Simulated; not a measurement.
# Varying the input for SnF4

All trials start from this input:

```yaml
crystal:
  lattice:
    - [-2.025, 2.025, 3.965]
    - [2.025, -2.025, 3.965]
    - [2.025, 2.025, -3.965]
  atoms:
    - { symbol: Sn, position: [0.0, 0.0, 0.0] }
    - { symbol: F, position: [0.237, 0.237, 0.0] }
    - { symbol: F, position: [0.763, 0.763, 0.0] }
    - { symbol: F, position: [0.5, 0.0, 0.5] }
    - { symbol: F, position: [0.0, 0.5, 0.5] }
basis:
  ecutwfc: 420
kpoints:
  mp_grid: { grid: [6, 6, 6] }
hamiltonian:
  xc: pbe
scf:
  occupations: { method: gaussian, width: 0.1 }
output:
  forces: true
  stress: true
  eigenvalues: true
```

Command:

```bash
dft run input.yaml --threads 1 --pin off --max-ram 1331MiB --backend cpu --events-out ev --progress --plain --runs-dir out
```

The run converges in 6 SCF iterations on 30 irreducible k-points: pressure 8.46 GPa, largest force 0.649 eV/Å, gap on the sampled k-points 3.56 eV.

The inputs are trials, many of them unsound on purpose. Their numbers show the effect of the settings and aren't properties of the material. Each trial's input is given as a difference from the reference's; energies are extrapolated to zero smearing where there is one, and pressure is positive in compression.

Trial 1:

```diff
 basis:
-  ecutwfc: 420
+  ecutwfc: 470
+  ecutrho_ratio: 12
 kpoints:
-  mp_grid: { grid: [6, 6, 6] }
+  mp_grid: { grid: [1, 2, 2], shift: [0, 0, 0.5] }
 hamiltonian:
+  pseudopotentials: { kind: nc }
 scf:
+  mixing: { ndim: 20, q_tf: 0.58 }
+  initial_density: { chi_scale: 0, normalization: atom }
+  max_iter: 58
 output:
-  stress: true
+  stress: false
```

What does the program give?

The run converges in 9 SCF iterations on 2 irreducible k-points: largest force 1.184 eV/Å (unreliable at so low a cutoff), gap on the sampled k-points 4.72 eV. It warns that the cutoff lies under the recommended one, 1320 eV for these potentials; that the mesh lowers the symmetry.

Trial 2:

```diff
 basis:
+  ecutrho_ratio: 4
 kpoints:
-  mp_grid: { grid: [6, 6, 6] }
+  mp_grid: { grid: [2, 2, 2] }
```

What happens?

The run converges in 6 SCF iterations on 4 irreducible k-points: energy 1.53 meV per atom above the reference, pressure 8.63 GPa, largest force 0.675 eV/Å, gap on the sampled k-points 3.55 eV.

Trial 3:

```diff
 crystal:
   atoms:
-    - { symbol: F, position: [0.0, 0.5, 0.5] }
+    - { symbol: F, position: [0.0, 0.5, 0.5], spin: 16.0 }
 basis:
+  ecutrho_ratio: 2
 kpoints:
-  mp_grid: { grid: [6, 6, 6] }
+  mp_grid: { grid: [4, 4, 4] }
 scf:
+  lower_state_search: "off"
+  max_iter: 67
 output:
+  populations: true
+magnetization:
+  spin_polarized: true
```

What does the program give?

The run converges in 18 SCF iterations on 18 irreducible k-points: energy 4.31 meV per atom below the reference, pressure 9.28 GPa, largest force 0.614 eV/Å, gap on the sampled k-points 3.56 eV, cell moment 0.00 μB. It warns that the density cutoff lies under the recommended one; that the starting moments were lost.

Trial 4:

```diff
 crystal:
   atoms:
-    - { symbol: F, position: [0.0, 0.5, 0.5] }
+    - { symbol: F, position: [0.0, 0.5, 0.5], spin: 5.0 }
 kpoints:
-  mp_grid: { grid: [6, 6, 6] }
+  mp_grid: { grid: [2, 2, 2], shift: [0.25, 0.25, 0.25] }
 hamiltonian:
-  xc: pbe
+  xc: pbesol
 scf:
+  lower_state_search: "off"
 output:
+  populations: true
+magnetization:
+  spin_polarized: true
```

What happens?

The run converges in 17 SCF iterations on 2 irreducible k-points: pressure 3.90 GPa, largest force 0.260 eV/Å, gap on the sampled k-points 5.35 eV, cell moment 0.00 μB. It warns that the starting moments were lost.

Trial 5:

```diff
 scf:
-  occupations: { method: gaussian, width: 0.1 }
+  occupations: { method: gaussian, width: 0.004 }
+  max_iter: 30
+  convergence: { dr2_threshold: "1e-5 eV" }
```

What happens?

The run converges in 6 SCF iterations on 30 irreducible k-points: the reference's energy to 0.01 meV per atom, pressure 8.46 GPa, largest force 0.649 eV/Å, gap on the sampled k-points 3.56 eV. It warns that the SCF threshold is loose for the forces; that the SCF threshold is loose for the stress.

Trial 6:

```diff
 basis:
-  ecutwfc: 420
+  ecutwfc: 500
 kpoints:
-  mp_grid: { grid: [6, 6, 6] }
+  mp_grid: { kspacing: 0.59 }
 hamiltonian:
-  xc: pbe
+  xc: r2scan
```

What happens?

The run converges in 7 SCF iterations on 13 irreducible k-points: pressure 2.14 GPa, largest force 0.240 eV/Å, gap on the sampled k-points 4.32 eV.

Wall time of the runs with 5 atoms in the input: PBE single point (5 runs), 3 to 39 s each; PBEsol single point, 8.2 s; r2SCAN single point, 12 s. They ran on one thread (processor not recorded). This isn't a like-for-like benchmark. The program was a development build.
